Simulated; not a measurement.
# FeCo3: how settings move the results

One table from this session's results is given with a row withheld; the runs are named, their logs left out.

Program: an electronic-structure code. Level of theory: DFT PBE, scalar-relativistic, plane waves, PAW for the base; runs at other levels say so in their headings and inputs. These are calculated values, not measurements.

1 further run of the same task is left out (it didn't finish).

## The system as given

Symmetry: P4/mmm, No. 123, tetragonal system. Conventional cell: a = 2.466 Å, b = 2.466 Å, c = 7.063 Å, α = 90.00°, β = 90.00°, γ = 90.00°. Around Fe (site symmetry 4/mmm) lie 4 Fe at 2.47 Å and 8 Co at 2.50 Å. Co (site symmetry 4mm) has 8 Co at 2.46 to 2.47 Å and 4 Fe at 2.50 Å as nearest neighbours. Around Co (site symmetry 4/mmm) lie 12 Co at 2.46 to 2.47 Å.

Structure file:

```cif
data_structure
_symmetry_space_group_name_H-M 'P4/mmm'
_symmetry_Int_Tables_number 123
_cell_length_a 2.4660
_cell_length_b 2.4660
_cell_length_c 7.0635
_cell_angle_alpha 90.000
_cell_angle_beta 90.000
_cell_angle_gamma 90.000
_cell_volume 42.95
loop_
_atom_site_label
_atom_site_type_symbol
_atom_site_symmetry_multiplicity
_atom_site_Wyckoff_symbol
_atom_site_fract_x
_atom_site_fract_y
_atom_site_fract_z
_atom_site_occupancy
Fe1 Fe 1 a 0.00000 0.00000 0.00000 1
Co1 Co 2 h 0.50000 0.50000 0.74540 1
Co2 Co 1 b 0.00000 0.00000 0.50000 1
```

The structure comes from the Materials Project (structure only); it is used as listed.

The first run:

File input.yaml:

```yaml
crystal:
  lattice:
    - [2.46601, 0.0, 0.0]
    - [0.0, 2.46601, 0.0]
    - [0.0, 0.0, 7.063459]
  atoms:
    - { symbol: Fe, position: [0.0, 0.0, 0.0], spin: 4.0 }
    - { symbol: Co, position: [0.5, 0.5, 0.745404], spin: 3.0 }
    - { symbol: Co, position: [0.0, 0.0, 0.5], spin: 3.0 }
    - { symbol: Co, position: [0.5, 0.5, 0.254596], spin: 3.0 }
basis:
  ecutwfc: 420
kpoints:
  mp_grid: { grid: [8, 8, 4] }
hamiltonian:
  xc: pbe
scf:
  occupations: { method: gaussian, width: 0.1 }
output:
  forces: true
  stress: true
  eigenvalues: true
  populations: true
magnetization:
  spin_polarized: true
```

Started as:

```sh
dft run input.yaml --threads 1 --pin off --max-ram 2560MiB --backend cpu --events-out ev --progress --plain --runs-dir out
```

Among the steps run: A first look at the start; Base run on a denser mesh; Relaxing with functional LDA; Relaxing with functional PBEsol; Relaxation, functional: PBE; Relaxation, functional: r2SCAN.

One table of the session follows, with a row left open; its other results are not shown here.

It belongs to the step «What the functional of a full relaxation changes». 

| functional | a (Å) | c (Å) | volume (Å³/atom) |
| --- | --- | --- | --- |
| LDA | 2.427 | 6.906 | 10.17 |
| PBEsol | ? | ? | ? |
| PBE | 2.498 | 7.143 | 11.14 |
| r2SCAN | 2.473 | 7.250 | 11.08 |

Q: Estimate the row for PBEsol from the others.

**Answer.** a (Å): 2.459; c (Å): 7.026; volume (Å³/atom): 10.62. In the column «a (Å)» it lies between LDA (2.427) and r2SCAN (2.473).

Limits of these values: The magnetic state reached may not be the lowest one.

Wall time of the runs with 4 atoms in the input, where recorded: PBE single point (2 runs), 43 s to 1.9 min each; PBEsol cell relaxation, 2.8 min; LDA cell relaxation, 4 min; r2SCAN cell relaxation, 10 min. They ran on one thread of AMD EPYC 7R43 (Zen 3) or Intel Xeon Platinum 8559C (Emerald Rapids). This isn't a like-for-like benchmark. The hosts were shared with other jobs. The program was a development build.
